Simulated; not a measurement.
Wanted: the native input for a run.

* Task: relaxation of cell and atoms
* Functional: r2SCAN
* Potentials or basis: built-in PAW
* Cutoff: 500 eV (not typed: the program's choice for these potentials)
* k mesh: 6 × 6 × 4
* Occupations: fermi-dirac, width 0.05 eV
* Spin: no spin polarisation

SiO2 (Cristobalite):

```
CELL_PARAMETERS angstrom
4.98200 0.00000 0.00000
0.00000 4.98200 0.00000
0.00000 0.00000 6.96300
ATOMIC_POSITIONS crystal
Si 0.79897 0.20103 0.75000
Si 0.70103 0.70103 0.50000
Si 0.20103 0.79897 0.25000
Si 0.29897 0.29897 0.00000
O 0.10347 0.23989 0.82187
O 0.26011 0.60347 0.07187
O 0.89653 0.76011 0.32187
O 0.73989 0.39653 0.57187
O 0.60347 0.26011 0.92813
O 0.76011 0.89653 0.67813
O 0.39653 0.73989 0.42813
O 0.23989 0.10347 0.17813
```

One way to write it, as run:

input.yaml

```yaml
crystal:
  lattice:
    - [4.982, 0.0, 0.0]
    - [0.0, 4.982, 0.0]
    - [0.0, 0.0, 6.963]
  atoms:
    - { symbol: Si, position: [0.79897, 0.20103, 0.75] }
    - { symbol: Si, position: [0.70103, 0.70103, 0.5] }
    - { symbol: Si, position: [0.20103, 0.79897, 0.25] }
    - { symbol: Si, position: [0.29897, 0.29897, 0.0] }
    - { symbol: O, position: [0.10347, 0.23989, 0.82187] }
    - { symbol: O, position: [0.26011, 0.60347, 0.07187] }
    - { symbol: O, position: [0.89653, 0.76011, 0.32187] }
    - { symbol: O, position: [0.73989, 0.39653, 0.57187] }
    - { symbol: O, position: [0.60347, 0.26011, 0.92813] }
    - { symbol: O, position: [0.76011, 0.89653, 0.67813] }
    - { symbol: O, position: [0.39653, 0.73989, 0.42813] }
    - { symbol: O, position: [0.23989, 0.10347, 0.17813] }
hamiltonian:
  xc: r2scan
  pseudopotentials: { kind: paw }
kpoints:
  mp_grid: { grid: [6, 6, 4] }
scf:
  occupations: { method: fermi_dirac, width: 0.05 }
output:
  forces: true
  stress: true
  eigenvalues: true
relax:
  f_tol: 0.01
  max_steps: 40
  cell: { stress_tol: 0.05 }
```

Potentials or basis: built-in PAW.

The run is started by

```console
$ dft run input.yaml --threads 4 --pin off --max-ram 11264MiB --backend cpu --events-out ev --progress --plain --runs-dir out
```

Results of the run:

```yaml
Relaxed_volume: 14.35 Å³/atom
Relaxed_cell: a = 4.986 Å, b = 4.986 Å, c = 6.929 Å, α = 90.00°, β = 90.00°, γ = 90.00°
Space_group_after_relaxing_to_0.05_Å: P4_12_12 (No. 92)
Energy_gained_by_relaxing: 1.1 meV/atom
Ionic_steps: 6
Pressure_after_relaxing: 0.0 GPa
Band_gap_on_the_k_mesh: 6.34 eV, direct
```

Caveat: the plane-wave basis is chosen anew once the cell has moved, so the energies of steps on either side of that aren't comparable; the PAW data sets come from PBE, with cores solved anew for the run's functional, which leaves a small shift of forces and pressure.

It took 57 s on 4 threads of Arm Neoverse V2 (shared host), peak memory 0.87 GiB.
